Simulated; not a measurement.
# AlGaN2: moving Ga off its site

AlGaN2, P-4m2, a = 3.141 Å, c = 4.424 Å (as given, not relaxed at this level: -0.4 GPa, forces to 0.09 eV/Å). The structure is a Materials Project entry; whether it is the stable form wasn't checked. The program: r2SCAN, PAW, 500 eV, Γ-centred 8×8×6 mesh on 4 atoms, Gaussian smearing 0.05 eV; no spin polarisation.

```xyz
4
Lattice="3.1409 0.0000 0.0000 0.0000 3.1409 0.0000 0.0000 0.0000 4.4238" Properties=species:S:1:pos:R:3 pbc="T T T"
Al    1.5704    1.5704    2.2119
Ga    0.0000    0.0000    0.0000
N     1.5704    0.0000    3.2660
N     0.0000    1.5704    1.1579
```

Atom 2 (Ga) moves by x along the unit vector (0.707, 0.707, 0.000), with its periodic images; all else is held. y is the free energy of the cell over the start, F the force along the path summed over the moved atoms. Symmetry makes y even in x.

```
 x (Å) y (meV) F (eV/Å)
-0.600   1980.4      5.28
-0.300    574.6      3.64
 0.000      0.0      0.00
 0.075     37.6     -1.00
 0.150    148.9     -1.96
 0.225    330.1     -2.85
 0.375    873.4     -4.30
 0.450   1215.7     -4.80
 0.525        ?         ?
```

Q: Fit y = c2 x² + c4 x⁴ to the energies of the other rows, give the force constant, and predict energy and force of the missing row.

A: Least squares on the rows shown. y = 6665.8 x² − 3237.9 x⁴. The force constant is 2 c2 = 13.3 eV/Å² (for all images moving together, not for a lone atom). The force −dy/dx at the missing row is -5.12 eV/Å (computed -5.13). At x = 0.525 the fit asked for gives 1591.3 meV. The run gave 1589.0 meV, so the fit is 2.3 meV too high, a small miss on the scale of the series.

Time and hardware: 9 of the runs behind this (r2SCAN single point; inputs of 4 atoms) took 4.9 to 14 s of wall time each (median 11 s), on 1 to 2 threads of Arm Neoverse V2 or Intel Xeon 6975P-C (Granite Rapids). Launch command of the longest: `dft run input.yaml --threads 2 --pin off --max-ram 5120MiB --backend cpu --events-out ev --progress --plain --runs-dir out`. The hosts were shared with other jobs. The program was a development build.
